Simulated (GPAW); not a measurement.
The system is CuF2.

```
Cu F
1.0
    -1.86640    1.86640    5.96693
     1.86640   -1.86640    5.96693
     1.86640    1.86640   -5.96693
Cu F
1 2
Direct
  0.00000 0.00000 0.00000
  0.00000 0.50000 0.50000
  0.50000 0.00000 0.50000
```

The cell comes from a database or a generator and needn't be the stable form of this composition.

Base run:

| Item | Value |
| --- | --- |
| Program | GPAW 26.7.0 |
| Functional | LDA |
| Potentials or basis | the program's PAW data sets (release 1.2.1) made for this functional |
| Cutoff | 800 eV |
| Basis | pw |
| k mesh | 7 × 7 × 7 |
| Occupations | fermi-dirac, width 0.05 eV |
| Spin | no spin polarisation |

Its results: pressure -3.5 GPa.

The run is repeated on the same cell with these changes: cutoff from 800 eV to 600 eV; k mesh from 7 × 7 × 7 to 8 × 8 × 8. What comes out?

Pressure -2.8 GPa.

Caveats: with these Cu and Au data sets, volumes or pressures lay over 1.5 % or 2 GPa off other programs in two to four cells of ten; an odd number of electrons without spin polarisation forces a metal; a magnetic or distorted state may lie lower; the run has no spin polarisation; the cutoff is short for stress and forces, so pressures can be off by a GPa or more (some runs).

Not every run made on this cell is shown here.

Wall times with 3 atoms in the input: LDA single point, 93 s on one thread of AMD EPYC 7R43 (Zen 3); LDA band structure, 9.9 min on one thread of Arm Neoverse V1. Each time covers all that its run computed. The hosts were shared with other jobs, which can slow a run.
